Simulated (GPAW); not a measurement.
MnRh:

```
CELL_PARAMETERS angstrom
3.04400 0.00000 0.00000
0.00000 3.04400 0.00000
0.00000 0.00000 3.04400
ATOMIC_POSITIONS crystal
Rh 0.50000 0.50000 0.50000
Mn 0.00000 0.00000 0.00000
```

Base run:

```yaml
Program: GPAW 26.7.0
Functional: PBEsol
Potentials_or_basis: PAW data sets generated in the run's folder for this functional
Cutoff: 600 eV
Basis: pw
k_mesh: 9 × 9 × 9
Occupations: fermi-dirac, width 0.05 eV
Spin: collinear spin, ferromagnetic start
Starting_moments: "[0.6, 4.0] μB"
Hubbard_terms: Mn d U = 4 eV
```

Its results: pressure 7.1 GPa; net moment 4.49 μB per cell; site moments Rh +0.10; Mn +4.18 μB.

Problem. After a change of settings the same cell gave: pressure -5.4 GPa; net moment 4.10 μB per cell; site moments Rh +0.32; Mn +3.62 μB. Which change was it?
A. hubbard terms from Mn d U = 4 eV to Mn d U = 3 eV
B. hubbard terms from Mn d U = 4 eV to Mn d U = 1 eV
C. spin from collinear spin, ferromagnetic start to collinear spin, ferromagnetic start, spin-orbit coupling; hubbard terms from Mn d U = 4 eV to none

Solution. B.

Caveats: the U is typed as a test and isn't derived for this compound.

Not every run made on this cell is shown here.

Wall times with 2 atoms in the input: PBEsol+U band structure (6 runs), 73 to 96 s each on one thread of Intel Xeon Platinum 8488C (Sapphire Rapids); PBEsol band structure, 99 s on one thread of Intel Xeon Platinum 8259CL (Skylake/Cascade Lake). The times give a sense of scale, and aren't a controlled comparison. The hosts were shared with other jobs.
